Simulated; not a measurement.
All numbers below come from an electronic-structure code, DFT PBE, scalar-relativistic, plane waves, PAW. All cells share a 420 eV cutoff and Γ-centred k meshes spaced at most about 0.3 Å⁻¹ (about 0.25 or finer for metals, 2π included). No spin polarisation.

Temperature and zero-point effects are left out.

Two relaxed structures of Na3Hg2:

A. Space group P4_2/mnm (No. 136), tetragonal, a = 8.526 Å, c = 7.913 Å. Around Na on a site of symmetry -4 lie 4 Hg at 3.39 Å and 10 Na at 3.65–3.96 Å; around Na on a site of symmetry m2m lie 6 Hg at 3.19–3.34 Å, 1 Na at 3.39 Å and 8 Na at 3.84–4.03 Å; Na on a second site of symmetry m2m has 6 Hg at 3.18–3.27 Å, 4 Na at 3.65 Å and 4 Na at 3.96–4.03 Å; Hg is surrounded by 2 Hg at 3.05–3.06 Å and 8 Na at 3.18–3.39 Å.

B. Space group Pn-3m (No. 224), cubic, a = 7.312 Å. Around Na lie 4 Hg at 3.17 Å and 4 Na at 3.66 Å; Hg has 6 Na at 3.17 Å.

Task: Which is lower in energy, and by how much?

Result: A is lower, by 193 meV/atom. A has space group P4_2/mnm (No. 136), 28.8 Å³/atom and no gap on its mesh; B has space group Pn-3m (No. 224), 39.1 Å³/atom and no gap. Counting all near atoms (those within 1.25 times the shortest distance at each site; a plus sign parts nearer from farther groups; a slash parts the counts of unlike sites), A has Na 6+6/7+6/14, Hg 10 and B has Na 4+4, Hg 6. The denser one is the lower, and pressure would at first widen the difference. Origin: A, reached from a Materials Project cell; B, invented.

These runs have no spin–orbit coupling, which can matter for Hg. Cells relaxed within their symmetry can be saddle points.
